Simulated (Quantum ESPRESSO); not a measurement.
Here is a Quantum ESPRESSO 7.5 calculation.

The input pw.in:

```
&CONTROL
  calculation = 'scf'
  prefix = 'pwscf'
  outdir = './tmp'
  pseudo_dir = './pseudo'
  tprnfor = .true.
  tstress = .true.
  disk_io = 'nowf'
/
&SYSTEM
  ibrav = 0
  nat = 3
  ntyp = 2
  ecutwfc = 55
  ecutrho = 440
  nbnd = 26
  occupations = 'smearing'
  smearing = 'fd'
  degauss = 0.00367493
  nspin = 2
  starting_magnetization(1) = 0.3158
  starting_magnetization(2) = 0
/
&ELECTRONS
  conv_thr = 6d-10
  electron_maxstep = 120
  mixing_beta = 0.3
/
ATOMIC_SPECIES
Tb   158.9254 Tb.paw.z_19.atompaw.wentzcovitch.v1.2.upf
O     15.9990 O.pbe-n-kjpaw_psl.0.1.UPF
CELL_PARAMETERS bohr
   0.0000000000    4.9321851853    4.9321851853
   4.9321851853    0.0000000000    4.9321851853
   4.9321851853    4.9321851853    0.0000000000
ATOMIC_POSITIONS bohr
Tb     0.0000000000    0.0000000000    0.0000000000
O      7.3982777779    7.3982777779    7.3982777779
O      2.4660925926    2.4660925926    2.4660925926
K_POINTS automatic
9 9 9 0 0 0
HUBBARD {atomic}
U Tb-4f 3.0
```

Potentials or basis: SSSP 1.3 efficiency PBE.

Run with:

```sh
$ OMP_NUM_THREADS=1 pw.x -in pw.in > pw.out
```

Task: Predict the band gap on the k mesh.

Result: 0.09 eV, indirect (least direct gap 0.47 eV).

Task: What does it give for the absolute moment?

Result: 6.99 μB per cell.

Task: Estimate the site moments.

Result: Tb +6.35; O +0.27 μB.

Task: What does it give for the net moment?

Result: 6.99 μB per cell.

Eigenvalues of the final occupation matrices:
```tsv
site	spin	trace	eigenvalues
Tb 1 4f	1	7.00	1.00 1.00 1.00 1.00 1.00 1.00 1.00
Tb 1 4f	2	0.77	0.04 0.04 0.04 0.11 0.11 0.11 0.34
```

Caveat: the magnetic or orbital state may not be the lowest; spin-orbit coupling is left out, which moves the levels of the heavy elements; an odd mesh through Γ misses points on the zone boundary, where band edges often lie.

Time and hardware: the PBE+U single point behind this (3 atoms in its input) took 3.9 min (wall time) on one thread of Arm Neoverse V1. The host was shared, so the time is rough.
